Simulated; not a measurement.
# HgTe: stiffness from a series of strains

```yaml
crystal:
  lattice:
    - [0.00000, 3.22350, 3.22350]
    - [3.22350, 0.00000, 3.22350]
    - [3.22350, 3.22350, 0.00000]
  atoms:
    - { symbol: Hg, position: [0.00000, 0.00000, 0.00000] }
    - { symbol: Te, position: [0.75000, 0.75000, 0.75000] }
```

Atoms are numbered in the order listed.

The cell is COD entry 1539232, as deposited and not checked against the literature; nothing was relaxed.

No spin–orbit coupling, which matters for the heavy atoms here.

Level of theory: DFT, PBEsol, all-electron LAPW, scalar-relativistic.

Settings: a Γ-centred 9×9×9 k mesh, Fermi–Dirac smearing of 0.05 eV, basis error target 0.5 meV/atom, no spin polarisation.

The strain is applied along the Cartesian axes of the cell as listed (the other components stay zero). Fractional coordinates are held (clamped ions).

σ is the change of stress from the unstrained cell, whose pressure is 1.33 GPa (positive in compression); in σ tension is positive, so slopes are stress–strain coefficients at that pressure. In a metal the k mesh adds noise.

Only quantities that a quadratic follows smoothly over the whole series are listed; rougher ones are left out.

```csv
εzz,σzz (GPa),σxx (GPa)
-0.0200,-1.21,-0.94
-0.0100,-0.60,-0.45
0.0000,0.00,0.00
0.0200,1.14,0.82
```

(1) Fit the series and read off the stiffness at zero strain.

(2) One run, at εzz = 0.0100, is withheld. Predict its row.

Answers

(1) Least-squares fits y = p0 + p1 x + p2 x² to the rows give σzz (GPa): p1 = 58.8, p2 = -84; σxx (GPa): p1 = 44, p2 = -150. So C11 = 59 GPa and C12 = 44 GPa, which gives B = (C11 + 2 C12)/3 = 49 GPa.

(2) The fits give 0.58, 0.43; the run gave 0.58, 0.42.

Cost: 5 timed runs behind this (inputs of 2 atoms) took 82 to 88 s of wall time each (median 88 s), on one thread of Arm Neoverse V1. Launch command: `dft run input.yaml --threads 1 --pin off --max-ram 3072MiB --backend cpu --events-out ev --progress --plain --runs-dir out`. The hosts were shared, so the times are rough. The program was a development build.
